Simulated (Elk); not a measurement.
ScF3 under changes of volume

One of the cells (16.150 Å³/atom); the others are scaled copies at fixed shape and fractional positions:

```
Sc F
1.0
     4.01245    0.00000    0.00000
     0.00000    4.01245    0.00000
     0.00000    0.00000    4.01245
Sc F
1 3
Direct
  0.00000 0.00000 0.00000
  0.00000 0.00000 0.50000
  0.00000 0.50000 0.00000
  0.50000 0.00000 0.00000
```

| Property | Result |
| --- | --- |
| Program | Elk 11.2.3 (patched build) |
| Functional | PBEsol |
| Potentials or basis | APW+lo converged |
| rgkmax | 10 |
| k mesh | 7 × 7 × 7 |
| Occupations | fermi-dirac, width 0.05 eV |
| Spin | no spin polarisation |

| volume (Å³/atom) | energy over the lowest point (meV/atom) | gap on the mesh (eV) |
| --- | --- | --- |
| 15.181 | 23.52 | 6.64 |
| 15.504 | 10.90 | 6.53 |
| 15.827 | ? | ? |
| 16.150 | 0.00 | 6.32 |
| 16.473 | 0.76 | 6.22 |
| 16.796 | 5.10 | 6.12 |
| 17.119 | 12.66 | 6.02 |

What does the run at 15.827 Å³/atom give?

Energy over the lowest point 3.23 meV/atom; gap on the mesh 6.43 eV.

Worked out: A Birch-Murnaghan fit of order 3 (a polynomial in V^(-2/3)) to the other rows has its minimum at 16.25 Å³/atom with B0 = V·E''(V) = 96 GPa and B' = 4.4. It gives 3.23 meV/atom at 15.827 Å³/atom, against the run's 3.23. A straight line through the other rows of the gap, of slope -5.15 eV per unit of ln V, gives 6.42 eV, against the run's 6.43.

Energies are extrapolated to zero smearing.

Caveats: an odd mesh through Γ misses points on the zone boundary, where band edges often lie.

Timing: 7 timed runs behind this (PBEsol equation of state; inputs of 4 atoms) took 91 s to 2 min of wall time each (median 96 s), on 8 threads of Intel Xeon Platinum 8488C (Sapphire Rapids). Launch command: `OMP_NUM_THREADS=8 elk`. The hosts were shared with other jobs, which can slow a run.
